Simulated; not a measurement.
Crystal: Gd2O3.

```
CELL_PARAMETERS angstrom
3.72853 0.00000 0.00000
-1.86426 3.22900 0.00000
0.00000 0.00000 5.89413
ATOMIC_POSITIONS crystal
Gd 0.33333 0.66667 0.24788
Gd 0.66667 0.33333 0.75212
O 0.33333 0.66667 0.64569
O 0.66667 0.33333 0.35431
O 0.00000 0.00000 0.00000
```

The cell comes from a database or a generator and needn't be the stable form of this composition.

Program: an electronic-structure code. Alike in all runs: task band structure; potentials or basis all-electron LAPW, scalar-relativistic; spin collinear, ferromagnetic start; cell as given; k mesh 8 × 8 × 5; cutoff (eV) 333; smearing fermi-dirac 0.05 eV; basis error allowed 0.002 eV/atom.

Order these runs on this cell by their pressure, lowest first.
A. level LDA
B. level PBEsol
C. level r2SCAN

A (-8.1 GPa), B (-3.5 GPa), C (-0.1 GPa).

Caveats: an open f shell can end in a state above the lowest.

Runs at the PBE level aren't shown here.

Wall-clock times with 5 atoms in the input: PBEsol band structure, 56 s; LDA band structure, 58 s; r2SCAN band structure, 73 s. They ran on 4 threads of Intel Xeon at 2.7 GHz. This isn't a like-for-like benchmark. The hosts were shared, so the times are rough. The program was a development build.
